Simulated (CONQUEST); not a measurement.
# NaCl (Fm-3m) in CONQUEST: notebook

The runs below take NaCl through equation of state, with PBE.

Program: CONQUEST 1.3. These are calculated values, not measurements. Logs are shortened: lines on timing, memory, paths and dates and some standing lists are left out, and cuts for length are marked.

**1. Starting point**

The structure is cubic, space group Fm-3m (No. 225). The conventional cell has a = 5.588 Å, b = 5.588 Å, c = 5.588 Å, α = 90.00°, β = 90.00°, γ = 90.00°. Cl (site symmetry m-3m) is surrounded by 6 Na at 2.79 Å. Na (site symmetry m-3m) has 6 Cl at 2.79 Å as nearest neighbours.

The cell is a database's computed one.

**2. Equation of state, PBE, 20.50 Å³/atom (volume scaled by 0.94)**

Input file Conquest_input:

```
IO.Title NaCl
IO.Coordinates coords.dat
IO.FractionalAtomicCoords T
IO.Iprint 2
IO.Iprint_init 1
General.NumberOfSpecies 2
General.PseudopotentialType hamann
AtomMove.TypeOfRun static
AtomMove.FullStress T
Grid.PointsAlongX 40
Grid.PointsAlongY 40
Grid.PointsAlongZ 60
DM.SolutionMethod diagon
Diag.MPMesh T
Diag.GammaCentred T
Diag.MPMeshX 7
Diag.MPMeshY 7
Diag.MPMeshZ 5
Diag.kT 0.00183747
minE.SCTolerance 1e-6
SC.MaxIters 100
IO.AtomChargeOutput T
%block ChemicalSpeciesLabel
1 35.450 Cl
2 22.990 Na
%endblock
```

Input file coords.dat:

```
    7.3146358620     0.0000000000     0.0000000000
    0.0000000000     7.3146358620     0.0000000000
    0.0000000000     0.0000000000    10.3444572380
4
  0.0000000000   0.0000000000   0.5000000000 1 T T T
  0.5000000000   0.5000000000   0.0000000000 1 T T T
  0.0000000000   0.0000000000   0.0000000000 2 T T T
  0.5000000000   0.5000000000   0.5000000000 2 T T T
```

Potentials or basis: PseudoDojo NC PBE, SZ, grid of 40 × 40 × 60 points.

The run is started by

```bash
OMP_NUM_THREADS=1 Conquest
```

What it wrote:

```text
Simulation cell dimensions:     7.3146 a0 x     7.3146 a0 x    10.3445 a0

      Atomic coordinates (a0)
         Atom         X         Y         Z  Species
            1    0.0000    0.0000    5.1722        1
            2    3.6573    3.6573    0.0000        1
            3    0.0000    0.0000    0.0000        2
            4    3.6573    3.6573    5.1722        2

         Monkhorst-Pack mesh:   7 x   7 x   5 gamma-centred
        This calculation includes non-local pseudopotentials,
         with a maximum core radius of     10.45701571

    Job title: NaCl
    Job to be run: static calculation

[... 5 lines left out ...]
      Using Fermi-Dirac smearing

    Integration grid size:     40 x   40 x   60

    Integration grid spacing:  0.183 a0 x 0.183 a0 x 0.172 a0

    Number of species:  2
    --------------------------------------------------------
    |   #  mass (au)  Charge (e)  SF Rad (a0)  NSF  Label  |
    --------------------------------------------------------
    |   1     35.450       7.000        5.852    4  Cl     |
    |   2     22.990       9.000       10.789    5  Na     |
    --------------------------------------------------------
          SCF tolerance:                 0.00000100
          SCF iterations:               100

    The functional used will be GGA PBE96

           radial cut-off to be used is taken to be max PAO cut-off radius for this species:    5.590663

           greatest ang. mom. for making density from PAOs:  1

           radial cut-off to be used is taken to be max PAO cut-off radius for this species:   10.457016

           greatest ang. mom. for making density from PAOs:  1
    Minimum blocs/proc is     1500. Maximum blocs/proc is     1500
    set_atom_dens: In set_atomic_density, electrons :      32.000000000000
 matrix_size & matrix_size_padH =           18          18

    Screened ion int: energy:     -99.227230154722 Ha

    new_SC_potl: Starting.  Tolerance:  0.10000E-05

    PulayMixSC: Starting Pulay mixing, A_up =  0.500 A_dn =  0.500
    PulayMixSC: Spin non-polarised calculation.
          Harris-Foulkes Energy            :      -124.436137556241249 Ha
          (TS=0 as O(N) or entropic contribution is negligible)
          DFT Total Energy                 :      -124.388353195145299 Ha
          Total number of electrons        :        32.000000000000227
    PulayMixSC: Pulay iteration     1 residual:              0.27194E-02
          Harris-Foulkes Energy            :      -124.403438513813015 Ha
          (TS=0 as O(N) or entropic contribution is negligible)
          DFT Total Energy                 :      -124.397788245760239 Ha
          Total number of electrons        :        32.000002958674500
    PulayMixSC: Pulay iteration     2 residual:              0.95750E-03
          Harris-Foulkes Energy            :      -124.399138362017908 Ha
          (TS=0 as O(N) or entropic contribution is negligible)
          DFT Total Energy                 :      -124.399142516811310 Ha
          Total number of electrons        :        32.000003100829815
    PulayMixSC: Pulay iteration     3 residual:              0.65938E-04
          Harris-Foulkes Energy            :      -124.399143314571276 Ha
          (TS=0 as O(N) or entropic contribution is negligible)
          DFT Total Energy                 :      -124.399142551724964 Ha
          Total number of electrons        :        32.000001542100478
    PulayMixSC: Pulay iteration     4 residual:              0.11487E-04
          Harris-Foulkes Energy            :      -124.399142745075153 Ha
          (TS=0 as O(N) or entropic contribution is negligible)
          DFT Total Energy                 :      -124.399142741281196 Ha
          Total number of electrons        :        32.000001495519584
    PulayMixSC: Pulay iteration     5 residual:              0.88402E-06
    PulayMixSC: Reached SCF tolerance of  0.88402E-06 after      5 iterations
      | Number of electrons      =        32.000001
      |* band energy as 2Tr[K.H] =       -27.941405076528010 Ha
      |  screened ion-ion energy =       -99.227230154721980 Ha
      |  Ha correction           =        -0.323156189084264 Ha
      |  XC correction           =         3.092682507767395 Ha
      |* Harris-Foulkes energy   =      -124.399142745075153 Ha
      |* DFT total energy        =      -124.399142741281196 Ha
      |  estimated accuracy      =        -0.000000003793957 Ha

    force: Forces on atoms (Ha/a0)
    force:  Atom   X              Y              Z
    force:     1  -0.0000000000   0.0000000000   0.0000000000
    force:     2   0.0000000000   0.0000000000   0.0000000000
    force:     3   0.0000000000   0.0000000000   0.0000000000
    force:     4   0.0000000000   0.0000000000  -0.0000000000

    force: Maximum force :        0.00000000(Ha/a0) on atom         3 in z direction
    force: Force Residual:        0.00000000 Ha/a0
    force: Total stress:         -3.09850639     0.00000000     0.00000000 GPa
                             0.00000000    -3.09850639    -0.00000000
                             0.00000000    -0.00000000    -3.05465704
    force: Average pressure:      3.08388994 GPa

    force: Finished force
    get_E_and_F: Change in energy during last step of electronic optimisation:  0.56950E-06

    BIBLIOGRAPHY: Please consider citing the following references in the conquest.bib file

    CONQUEST:         Bowler2002pt, Miyazaki2004, Nakata2020
    Basis:            Bowler2019
    DM:               Bowler:2006xr
    Pseudopotentials: Hamann2013, Bowler2019
    XC functional:    Perdew1996
```

Run time: 19 s. Hardware: 1 thread of Intel Xeon Platinum 8488C (Sapphire Rapids), shared host; peak memory 0.41 GiB.

What came out:

| Item | Value |
| --- | --- |
| Free energy | -3385.0731 eV |
| Pressure | 3.1 GPa |
| Band gap on the k mesh | 5.02 eV |
| Mulliken charges | Cl -0.63; Na +0.63 e |

Caveat: the atomic basis is small; Mulliken charges move with the basis; an odd mesh through Γ misses points on the zone boundary, where band edges often lie; the basis of atomic orbitals isn't converged, which shifts pressures, moduli and gaps.

**3. Equation of state, PBE, 20.94 Å³/atom (volume scaled by 0.96)**

Conquest_input is that of step 2.

Input file coords.dat:

```
    7.3661490793     0.0000000000     0.0000000000
    0.0000000000     7.3661490793     0.0000000000
    0.0000000000     0.0000000000    10.4173079286
4
  0.0000000000   0.0000000000   0.5000000000 1 T T T
  0.5000000000   0.5000000000   0.0000000000 1 T T T
  0.0000000000   0.0000000000   0.0000000000 2 T T T
  0.5000000000   0.5000000000   0.5000000000 2 T T T
```

Potentials or basis: PseudoDojo NC PBE, SZ, grid of 40 × 40 × 60 points.

The run is started by

```bash
OMP_NUM_THREADS=1 Conquest
```

Wall time 17 s (1 thread of Intel Xeon Platinum 8488C (Sapphire Rapids), shared host); peak memory 0.39 GiB.

The run converged. Its results:

| Property | Result |
| --- | --- |
| Free energy | -3385.1020 eV |
| Pressure | 2.2 GPa |
| Band gap on the k mesh | 4.91 eV |
| Mulliken charges | Cl -0.63; Na +0.63 e |

Caveat: the atomic basis is small; Mulliken charges move with the basis; an odd mesh through Γ misses points on the zone boundary, where band edges often lie; the basis of atomic orbitals isn't converged, which shifts pressures, moduli and gaps; the run breaks the cell's symmetry a little.

**4. Equation of state, PBE, 21.38 Å³/atom (volume scaled by 0.98)**

Conquest_input is that of step 3.

Input file coords.dat:

```
    7.4169517128     0.0000000000     0.0000000000
    0.0000000000     7.4169517128     0.0000000000
    0.0000000000     0.0000000000    10.4891537019
4
  0.0000000000   0.0000000000   0.5000000000 1 T T T
  0.5000000000   0.5000000000   0.0000000000 1 T T T
  0.0000000000   0.0000000000   0.0000000000 2 T T T
  0.5000000000   0.5000000000   0.5000000000 2 T T T
```

The run is started by

```bash
OMP_NUM_THREADS=1 Conquest
```

Wall time 18 s (1 thread of Intel Xeon Platinum 8488C (Sapphire Rapids), shared host); peak memory 0.39 GiB.

It converged, with:

* Free energy: -3385.1219 eV
* Pressure: 1.4 GPa
* Band gap on the k mesh: 4.80 eV
* Mulliken charges: Cl -0.63; Na +0.63 e

Caveat: the atomic basis is small; Mulliken charges move with the basis; an odd mesh through Γ misses points on the zone boundary, where band edges often lie; the basis of atomic orbitals isn't converged, which shifts pressures, moduli and gaps.

**5. Equation of state, PBE, 21.81 Å³/atom**

Conquest_input is that of step 4.

Input file coords.dat:

```
    7.4670677716     0.0000000000     0.0000000000
    0.0000000000     7.4670677716     0.0000000000
    0.0000000000     0.0000000000    10.5600285119
4
  0.0000000000   0.0000000000   0.5000000000 1 T T T
  0.5000000000   0.5000000000   0.0000000000 1 T T T
  0.0000000000   0.0000000000   0.0000000000 2 T T T
  0.5000000000   0.5000000000   0.5000000000 2 T T T
```

The run is started by

```bash
OMP_NUM_THREADS=1 Conquest
```

Run time: 20 s. Hardware: 1 thread of Intel Xeon Platinum 8488C (Sapphire Rapids), shared host; peak memory 0.39 GiB.

Results (log left out):

```yaml
Free_energy: -3385.1332 eV
Pressure: 0.7 GPa
Band_gap_on_the_k_mesh: 4.69 eV
Mulliken_charges: Cl -0.63; Na +0.63 e
```

Caveat: the atomic basis is small; Mulliken charges move with the basis; an odd mesh through Γ misses points on the zone boundary, where band edges often lie; the basis of atomic orbitals isn't converged, which shifts pressures, moduli and gaps.

**6. Equation of state, PBE, 22.25 Å³/atom (volume scaled by 1.02)**

Conquest_input is that of step 5.

Input file coords.dat:

```
    7.5165199926     0.0000000000     0.0000000000
    0.0000000000     7.5165199926     0.0000000000
    0.0000000000     0.0000000000    10.6299645138
4
  0.0000000000   0.0000000000   0.5000000000 1 T T T
  0.5000000000   0.5000000000   0.0000000000 1 T T T
  0.0000000000   0.0000000000   0.0000000000 2 T T T
  0.5000000000   0.5000000000   0.5000000000 2 T T T
```

Potentials or basis: PseudoDojo NC PBE, SZ, grid of 40 × 40 × 60 points.

The run is started by

```bash
OMP_NUM_THREADS=1 Conquest
```

Run time: 16 s. Hardware: 1 thread of Intel Xeon Platinum 8488C (Sapphire Rapids), shared host; peak memory 0.37 GiB.

The run converged. Its results:

| Property | Result |
| --- | --- |
| Free energy | -3385.1368 eV |
| Pressure | 0.0 GPa |
| Band gap on the k mesh | 4.59 eV |
| Mulliken charges | Cl -0.63; Na +0.63 e |

Caveat: the atomic basis is small; Mulliken charges move with the basis; an odd mesh through Γ misses points on the zone boundary, where band edges often lie; the basis of atomic orbitals isn't converged, which shifts pressures, moduli and gaps; the run breaks the cell's symmetry a little.

**7. Equation of state, PBE, 22.69 Å³/atom (volume scaled by 1.04)**

Conquest_input is that of step 6.

Input file coords.dat:

```
    7.5653299319     0.0000000000     0.0000000000
    0.0000000000     7.5653299319     0.0000000000
    0.0000000000     0.0000000000    10.6989921916
4
  0.0000000000   0.0000000000   0.5000000000 1 T T T
  0.5000000000   0.5000000000   0.0000000000 1 T T T
  0.0000000000   0.0000000000   0.0000000000 2 T T T
  0.5000000000   0.5000000000   0.5000000000 2 T T T
```

The run is started by

```bash
OMP_NUM_THREADS=1 Conquest
```

Run time: 15 s. Hardware: 1 thread of Intel Xeon Platinum 8488C (Sapphire Rapids), shared host; peak memory 0.37 GiB.

The run converged. Its results:

```
Free energy            : -3385.1336 eV
Pressure               : -0.6 GPa
Band gap on the k mesh : 4.49 eV
Mulliken charges       : Cl -0.63; Na +0.63 e
```

Caveat: the atomic basis is small; Mulliken charges move with the basis; an odd mesh through Γ misses points on the zone boundary, where band edges often lie; the basis of atomic orbitals isn't converged, which shifts pressures, moduli and gaps; the run breaks the cell's symmetry a little.

**8. Equation of state, PBE, 23.12 Å³/atom (volume scaled by 1.06)**

Conquest_input is that of step 7.

Input file coords.dat:

```
    7.6135180457     0.0000000000     0.0000000000
    0.0000000000     7.6135180457     0.0000000000
    0.0000000000     0.0000000000    10.7671404758
4
  0.0000000000   0.0000000000   0.5000000000 1 T T T
  0.5000000000   0.5000000000   0.0000000000 1 T T T
  0.0000000000   0.0000000000   0.0000000000 2 T T T
  0.5000000000   0.5000000000   0.5000000000 2 T T T
```

The run is started by

```bash
OMP_NUM_THREADS=1 Conquest
```

It took 15 s on 1 thread of Intel Xeon Platinum 8488C (Sapphire Rapids), shared host; peak memory 0.36 GiB.

The run converged. Its results:

| Quantity | Value |
| --- | --- |
| Free energy | -3385.1246 eV |
| Pressure | -1.1 GPa |
| Band gap on the k mesh | 4.40 eV |
| Mulliken charges | Cl -0.63; Na +0.63 e |

Caveat: the atomic basis is small; Mulliken charges move with the basis; an odd mesh through Γ misses points on the zone boundary, where band edges often lie; the basis of atomic orbitals isn't converged, which shifts pressures, moduli and gaps.

**9. Equation of state, PBE**

Potentials or basis: PseudoDojo NC PBE, SZ, grid of 40 × 40 × 60 points.

This step only gathers the single runs of the series.

Results:

- Equilibrium volume: 22.26 Å³/atom
- Bulk modulus: 32 GPa
- Pressure derivative of the bulk modulus: 4.4 (rough: it moves with the points fitted)

Energy against volume, from the lowest point:
```
volume (Å³/atom)  energy (meV/atom)
          20.504              15.92
          20.940               8.71
          21.376               3.73
          21.813               0.91
          22.249               0.00
          22.685               0.79
          23.121               3.06
```

Caveat: the atomic basis is small; the basis of atomic orbitals isn't converged, which shifts pressures, moduli and gaps.
